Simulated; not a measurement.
## H4IN: where the heat goes in a short trajectory

The calculation used DFT PBEsol, scalar-relativistic, plane waves, PAW. Cutoff 420 eV, shifted (0.5, 0.5, 0.5 steps) 2×2×2 k-points, Fermi–Dirac smearing of 0.069 eV. The mesh is coarse. No spin polarisation.

18 atoms start on the lattice sites below (V = 295.2 Å³, 1.02 times the source cell's; static pressure -0.19 GPa, largest force component 0.21 eV/Å) with velocities drawn for 800 K; Nosé–Hoover thermostat aiming at the same temperature, fixed cell, 62 steps of 1 fs.

```
CELL_PARAMETERS angstrom
5.31806 0.00000 0.00000
0.00000 7.29559 0.00000
-2.65903 -3.64780 7.60899
ATOMIC_POSITIONS crystal
H 0.78216 0.62342 0.24685
H 0.11549 0.95676 0.91351
H 0.44882 0.29009 0.58018
H 0.46469 0.62342 0.24685
H 0.79802 0.95676 0.91351
H 0.13136 0.29009 0.58018
H 0.03496 0.15185 0.06992
H 0.36829 0.48519 0.73658
H 0.70162 0.81852 0.40325
H 0.03496 0.91806 0.06992
H 0.36829 0.25140 0.73658
H 0.70162 0.58473 0.40325
I 0.00335 0.50335 0.00669
I 0.33668 0.83668 0.67336
I 0.67001 0.17001 0.34003
N 0.33023 0.33023 0.66045
N 0.66356 0.66356 0.32712
N 0.99689 0.99689 0.99378
```

```csv
t (fs),T (K),kinetic energy (meV/atom),potential energy over the first frame (meV/atom),P with the kinetic part (GPa)
0.0,800,97.7,0.0,0.48
4.0,568,69.3,29.3,-1.12
8.0,506,61.8,37.6,-0.31
12.0,690,84.2,14.6,0.54
16.0,533,65.1,33.9,-1.08
20.0,480,58.6,40.9,0.77
24.0,592,72.3,27.4,0.43
28.0,432,52.8,47.3,-0.39
32.0,423,51.7,48.6,1.54
36.0,484,59.1,41.8,0.33
40.0,389,47.5,54.0,0.41
44.0,336,41.1,60.9,1.86
48.0,409,50.0,52.6,0.24
52.0,388,47.4,55.8,0.82
56.0,296,36.2,67.8,1.83
60.0,378,46.2,58.8,0.10
```

T counts 3N − 3 degrees of freedom. Means over every step of the second half, not only the rows shown: T = 386 K, kinetic energy 47.2 meV/atom, potential energy 55.4 meV/atom, P = 0.88 GPa.

Question: Does the potential energy follow equipartition for harmonic vibrations?

Answer: In a harmonic crystal each vibration holds as much potential as kinetic energy on average, here 47.2 meV/atom. The run has 55.4, a ratio of 1.18. That is near one, as for a crystal vibrating about its sites. The time step adds a little: a Verlet scheme lowers a mode's mean kinetic energy against its potential energy by the factor 1 − (ωΔt)²/4. So short a run gives a rough mean. T is still well under the temperature that the thermostat aims for.

Question: Split the rise of pressure into the kinetic part and the rest. Can a thermal Grüneisen parameter be estimated?

Answer: The program counts the kinetic part as N k_B T/V = 0.33 GPa. The pressure lies 1.07 GPa over the static one in all, so the forces add 0.74 GPa. For a harmonic mode with ω ∝ V^(−γ) and an amplitude that scales with the cell, the forces add (2γ − 2/3)U/V, which needs no equipartition; when U equals the kinetic energy K, this and the kinetic part 2K/(3V) sum to the Mie–Grüneisen γE_th/V. With U = N × 55.4 meV, γ = 1/3 + V ΔP_forces/(2U) = 1.02, for harmonic vibrations a mean over the modes weighted by their potential energy, for uniform scaling of the cell (in a layered or otherwise anisotropic crystal this differs from γ under hydrostatic pressure). Most solids fall between 1 and 3, and tetrahedral, framework and layered ones often lower; anharmonic motion and pressure swings in a cell of 18 atoms make this value uncertain by tenths or more.

Cost: 1 run of about 9 core-minutes (earlier runs that led there not counted), on Arm Neoverse N1 (shared hosts).